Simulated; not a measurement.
## KCrO₂ (R-3m): majority and minority states

```
K Cr O
1.0
     1.52212    0.87880    5.96407
    -1.52212    0.87880    5.96407
     0.00000   -1.75760    5.96407
K Cr O
1 1 2
Direct
  0.00000 0.00000 0.00000
  0.50000 0.50000 0.50000
  0.22410 0.22410 0.22410
  0.77590 0.77590 0.77590
```

Geometry: a structure as deposited in COD; nothing is relaxed.

Functional, mesh and filling: PBE, 13×13×13 k mesh, Fermi–Dirac smearing of 0.05 eV. LAPW is all-electron LAPW. Site moments are integrated in spheres about the atoms. Start moments (μB): Cr2 3. DFT+U (Dudarev's form): U = 4.0 eV on Cr d.

Density of states, smoothed by a Gaussian of 0.15 eV:

```
E − E_F (eV)  majority (states/eV/cell)  minority (states/eV/cell)
       -7.00                       1.03                       0.00
       -6.75                       1.23                       0.00
       -6.50                       0.92                       0.01
       -6.25                       1.21                       0.11
       -6.00                       1.29                       0.48
       -5.75                       1.06                       1.01
       -5.50                       1.66                       1.69
       -5.25                       1.94                       2.69
       -5.00                       1.23                       1.71
       -4.75                       1.77                       0.84
       -4.50                       1.76                       1.74
       -4.25                       2.00                       2.45
       -4.00                       1.18                       2.40
       -3.75                       0.98                       2.02
       -3.50                       1.14                       1.89
       -3.25                       1.52                       1.69
       -3.00                       2.49                       1.45
       -2.75                       2.74                       1.34
       -2.50                       1.88                       0.48
       -2.25                       1.77                       0.02
       -2.00                       2.20                       0.00
       -1.75                       1.51                       0.00
       -1.50                       0.35                       0.00
       -1.25                       0.01                       0.00
       -1.00                       0.00                       0.00
       -0.75                       0.00                       0.00
       -0.50                       0.00                       0.00
       -0.25                       0.00                       0.00
        0.00                       0.00                       0.00
        0.25                       0.00                       0.00
        0.50                       0.00                       0.00
        0.75                       0.00                       0.00
        1.00                       0.00                       0.00
        1.25                       0.01                       0.00
        1.50                       0.34                       0.00
        1.75                       1.86                       0.02
        2.00                       2.73                       0.16
        2.25                       2.27                       0.41
        2.50                       0.76                       0.81
        2.75                       0.07                       1.43
        3.00                       0.13                       1.60
        3.25                       0.37                       2.42
        3.50                       0.52                       4.93
        3.75                       0.63                       4.34
        4.00                       0.71                       3.34
        4.25                       0.59                       2.37
        4.50                       0.52                       1.07
```

**Question.** What spin moment does the cell carry?

**Answer.** 3.00 μB. Site moments (μB): K1 0.00, Cr2 2.80, O3 -0.04, O4 -0.04.

Löwdin populations of d and f shells (filled inner shells left out):

```
 shell    up  down
Cr2 3d  3.65  0.67
```

These are results for the start and cell typed. The real compound can order otherwise, in a larger cell, or not at all, since semilocal functionals at zero temperature often overstate magnetism.

The run behind this (4 atoms in its input) took 3.6 min of wall time on 2 threads of Arm Neoverse V1, with a peak memory of 2.4 GiB. Launch command: `dft run input.yaml --threads 2 --pin off --max-ram 6144MiB --backend cpu --events-out ev --progress --plain --runs-dir out`. The host was shared, and the program was a development build.
